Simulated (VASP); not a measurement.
# GaSe (P6_3/mmc) in VASP: a series of runs, part 4 of 4

VASP 6.6.1. The steps go on from the part before.

**6. Core levels, LDA**

The input, INCAR:

```
SYSTEM = GaSe
PREC = Accurate ; ENCUT = 520
EDIFF = 1E-7 ; ISMEAR = 0
SIGMA = 0.02 ; LREAL = .FALSE.
LASPH = .TRUE. ; NELM = 60
ALGO = Fast ; ISIF = 2
LWAVE = .FALSE. ; LCHARG = .FALSE.
ICORELEVEL = 1
```

The input, KPOINTS:

```
regular mesh
0
G
  6 6 2
  0 0 0
```

The input, POSCAR:

```
GaSe
1.0
    3.7420000000      0.0000000000      0.0000000000
   -1.8710000000      3.2406670610      0.0000000000
    0.0000000000      0.0000000000     15.9190000000
Se Ga
4 4
Direct
    0.6666666667      0.3333333333      0.4000000000
    0.3333333333      0.6666666667      0.9000000000
    0.6666666667      0.3333333333      0.1000000000
    0.3333333333      0.6666666667      0.6000000000
    0.6666666667      0.3333333333      0.8230000000
    0.3333333333      0.6666666667      0.3230000000
    0.6666666667      0.3333333333      0.6770000000
    0.3333333333      0.6666666667      0.1770000000
```

Potentials or basis: VASP PAW LDA potentials, release 64 (Se, Ga_d).

Started as:

```sh
> cat potpaw_LDA.64/Se/POTCAR potpaw_LDA.64/Ga_d/POTCAR > POTCAR
> mpirun -np 1 vasp_std > vasp.out
```

OUTCAR:

```text
SYSTEM = GaSe
   PREC = Accurate
   ENCUT = 520
   EDIFF = 1E-7
   ISMEAR = 0
   LREAL = .FALSE.
   LASPH = .TRUE.
   NELM = 60
   ISIF = 2

 ion  position               nearest neighbor table
   1  0.667  0.333  0.400-   6 2.48   6 2.48   6 2.48
   2  0.333  0.667  0.900-   5 2.48   5 2.48   5 2.48
   3  0.667  0.333  0.100-   8 2.48   8 2.48   8 2.48
   4  0.333  0.667  0.600-   7 2.48   7 2.48   7 2.48
   5  0.667  0.333  0.823-   7 2.32   2 2.48   2 2.48   2 2.48
   6  0.333  0.667  0.323-   8 2.32   1 2.48   1 2.48   1 2.48
   7  0.667  0.333  0.677-   5 2.32   4 2.48   4 2.48   4 2.48
   8  0.333  0.667  0.177-   6 2.32   3 2.48   3 2.48   3 2.48

  LATTYP: Found a hexagonal cell.
 ALAT       =     3.7420000000
 C/A-ratio  =     4.2541421700

  Lattice vectors:

 A1 = (   3.7420000000,   0.0000000000,   0.0000000000)
 A2 = (  -1.8710000000,   3.2406670610,   0.0000000000)
 A3 = (   0.0000000000,   0.0000000000,  15.9190000000)

[... 200 lines left out ...]
 cond. band min:       4.2928011734   @ k =   0.0000   0.0000   0.0000
 fundamental gap:      0.9888587471
 Fermi energy:         3.3999569015

 k-point     1 :       0.0000    0.0000    0.0000
  band No.  band energies     occupation
      1     -12.0263      2.00000
      2     -12.0261      2.00000
      3     -11.8396      2.00000
      4     -11.8396      2.00000
      5     -11.8395      2.00000
      6     -11.8395      2.00000
[... 661 lines left out ...]
     44       7.2381      0.00000
     45       7.9642      0.00000

------------------------ aborting loop because EDIFF is reached ----------------------------------------

  FORCE on cell =-STRESS in cart. coord.  units (eV):
  Direction    XX          YY          ZZ          XY          YZ          ZX
  --------------------------------------------------------------------------------------
  -------------------------------------------------------------------------------------
  Total       -2.9008359     -2.9008359      0.0076760      0.0000000     -0.0000000      0.0000000
  in kB      -24.0757465    -24.0757465      0.0637079      0.0000000     -0.0000000      0.0000000
  external PRESSURE =     -16.0292617 kB  Pullay stress =       0.0000000 kB

 VOLUME and BASIS-vectors are now :
 -----------------------------------------------------------------------------
  energy-cutoff  :      520.00
  volume of cell :      193.04
      direct lattice vectors                 reciprocal lattice vectors
     3.742000000  0.000000000  0.000000000     0.267236772  0.154289222  0.000000000
    -1.871000000  3.240667061  0.000000000     0.000000000  0.308578444  0.000000000
     0.000000000  0.000000000 15.919000000     0.000000000  0.000000000  0.062818016

 POSITION                                       TOTAL-FORCE (eV/Angst)
 -----------------------------------------------------------------------------------
      1.87100      1.08022      6.36760        -0.000000      0.000000     -0.539856
     -0.00000      2.16044     14.32710         0.000000     -0.000000     -0.539856
      1.87100      1.08022      1.59190        -0.000000     -0.000000      0.539856
     -0.00000      2.16044      9.55140         0.000000     -0.000000      0.539856
      1.87100      1.08022     13.10134        -0.000000      0.000000      1.226054
     -0.00000      2.16044      5.14184         0.000000      0.000000      1.226054
      1.87100      1.08022     10.77716        -0.000000     -0.000000     -1.226054
     -0.00000      2.16044      2.81766         0.000000      0.000000     -1.226054
 -----------------------------------------------------------------------------------
    total drift:                               -0.000000      0.000000      0.000000

  FREE ENERGIE OF THE ION-ELECTRON SYSTEM (eV)
  ---------------------------------------------------
  free  energy   TOTEN  =       -35.2358198576 eV

  energy  without entropy=      -35.2358198576  energy(sigma->0) =      -35.23581986
```

Run time: 2.6 min. Hardware: 1 thread of Intel Xeon Platinum 8488C (Sapphire Rapids), shared host; peak memory 0.27 GiB.

Results:

- Free energy: -35.2358 eV
- Pressure: -1.6 GPa
- Largest force: 1.226 eV/Å
- Band gap on the k mesh: 0.99 eV, direct

Forces on the atoms (eV/Å):
```
Se   0.000  0.000 -0.540
Se   0.000  0.000 -0.540
Se   0.000  0.000  0.540
Se   0.000  0.000  0.540
Ga   0.000  0.000  1.226
Ga   0.000  0.000  1.226
Ga   0.000  0.000 -1.226
Ga   0.000  0.000 -1.226
```

Levels at points of the mesh, in eV from the valence-band top:
```tsv
k point	band 35	band 36	band 37	band 38	band 39	band 40	band 41	band 42
(0.00, 0.00, 0.00)	-1.05	-0.91	-0.91	0.00	0.99	2.07	2.34	2.41
(0.50, 0.00, 0.00)	-2.32	-2.14	-2.09	-1.94	1.08	1.18	1.81	1.96
(0.00, 0.00, 0.50)	-0.95	-0.95	-0.93	-0.93	1.68	1.68	2.37	2.37
(0.50, 0.00, 0.50)	-2.24	-2.24	-2.17	-2.17	1.38	1.38	1.61	1.61
```

Core levels (eV, on the scale of the bands):
```
atom                                                               levels
1 Se  1s -12430.9, 2s -1591.2, 2p -1401.2, 3s -203.0, 3p -143.4, 3d -44.3
2 Se  1s -12430.9, 2s -1591.2, 2p -1401.2, 3s -203.0, 3p -143.4, 3d -44.3
3 Se  1s -12430.9, 2s -1591.2, 2p -1401.2, 3s -203.0, 3p -143.4, 3d -44.3
4 Se  1s -12430.9, 2s -1591.2, 2p -1401.2, 3s -203.0, 3p -143.4, 3d -44.3
5 Ga             1s -10170.1, 2s -1249.2, 2p -1088.7, 3s -139.3, 3p -90.7
6 Ga             1s -10170.1, 2s -1249.2, 2p -1088.7, 3s -139.3, 3p -90.7
```

Caveat: forces of over 1 eV/Å show positions far from the minimum, so gaps and moduli don't describe the material at rest. A k mesh can miss the band edges.

**7. Summary**

```csv
task,further INCAR settings,k mesh for the DOS,occupations for the DOS,gap on the mesh (eV),pressure (GPa),largest force (eV/Å)
dielectric tensor,ALGO = Fast; EDIFF = 1e-08,-,-,0.99,-,-
optical spectrum,ALGO = Fast; EDIFF = 1e-06; NBANDS = 62,-,-,0.99,-1.6,1.23
density of states,ALGO = Normal; EDIFF = 1e-07,9 × 9 × 3,tetrahedron,-,-,-
electric field gradients,ALGO = Fast; EDIFF = 1e-08,-,-,0.99,-1.6,1.23
core levels,ALGO = Fast; EDIFF = 1e-07,-,-,0.99,-1.6,1.23
```

Alike in all rows: level LDA; potentials or basis VASP PAW LDA potentials, release 64 (Se, Ga_d); no spin polarisation; cell as given; k mesh 6 × 6 × 2; cutoff (eV) 520; smearing gaussian 0.02 eV.

On the cell as given the gap runs from 0.99 eV (LDA) to 0.99 eV (LDA).

Caveats: forces of over 1 eV/Å show positions far from the minimum, so gaps and moduli don't describe the material at rest (some runs); spectra need much finer meshes, so this one isn't converged (some runs); independent-particle spectra lack excitons (some runs).

Absolute energies hang on the potentials; compare differences alone.
